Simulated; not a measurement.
Runs of the program on MoP. The structure is hexagonal, space group P-6m2 (No. 187). Conventional cell: a = 3.223 Å, b = 3.223 Å, c = 3.191 Å, α = 90.00°, β = 90.00°, γ = 120.00°. Around Mo (site symmetry -6m2) lie 6 P at 2.45 Å. P (site symmetry -6m2) is surrounded by 6 Mo at 2.45 Å.

```tsv
task	level	U	cell	hubbard projectors	double counting	target pressure (GPa)	points for each segment of the path	gap on the mesh (eV)	pressure (GPa)
single point	PBEsol+U	Mo d U = 3 eV	as given	ortho-atomic (the default)	fll (the default)	-	-	none	(a)
single point	PBE	-	strained by -2 %	-	-	-	-	none	2.6
relaxation of cell and atoms	PBEsol	-	relaxed to 10 GPa	-	-	10	-	none	10.0
relaxation of cell and atoms	PBEsol	-	relaxed to 30 GPa	-	-	30	-	none	30.0
relaxation of cell and atoms	PBEsol	-	relaxed to 5 GPa	-	-	5	-	none	5.0
single point	PBEsol+U	Mo d U = 8 eV	as given	ortho-atomic (the default)	fll (the default)	-	-	none	-5.3
band structure	LDA	-	as given	-	-	-	14	none	-7.4
relaxation of cell and atoms	PBEsol	-	relaxed to 20 GPa	-	-	20	-	none	20.0
band structure	revPBE	-	as given	-	-	-	14	none	4.7
band structure	PBEsol	-	as given	-	-	-	14	none	(b)
relaxation of cell and atoms	PBEsol	-	relaxed to 2 GPa	-	-	2	-	none	2.0
band structure	PBE	-	as given	-	-	-	14	none	2.6
```

Alike in all rows: potentials or basis built-in PAW; no spin polarisation; k mesh 10 × 10 × 8; cutoff (eV) 420; smearing fermi-dirac 0.05 eV.

Problem. Fill in the values left out.

Solution. (a) -4.8; (b) -3.8.

Caveats: the PAW data sets come from PBE, with cores solved anew for the run's functional, which leaves a small shift of forces and pressure (some runs); the plane-wave basis is chosen anew once the cell has moved, so the energies of steps on either side of that aren't comparable (some runs); U without spin polarisation on a metal has little footing (some runs); the U is typed as a test and isn't derived for this compound (some runs).

A k mesh can miss the band edges, and the runs leave out spin-orbit coupling on Mo.

A gap of «none» marks a metal or a gap under the smearing width.

Wall times with 2 atoms in the input: PBEsol+U single point (2 runs), 2.2 to 2.6 s each; PBEsol band structure, 2.8 s; PBE band structure, 2.9 s; revPBE band structure, 3.5 s; LDA band structure, 3.6 s; PBE single point, 4.2 s; PBEsol cell relaxation (5 runs), 7.3 to 10 s each. They ran on 2 threads of Arm Neoverse V2. Launch command: `dft run input.yaml --threads 2 --pin off --max-ram 5632MiB --backend cpu --events-out ev --progress --plain --runs-dir out`. This isn't a like-for-like benchmark. The hosts were shared with other jobs. The program was a development build.
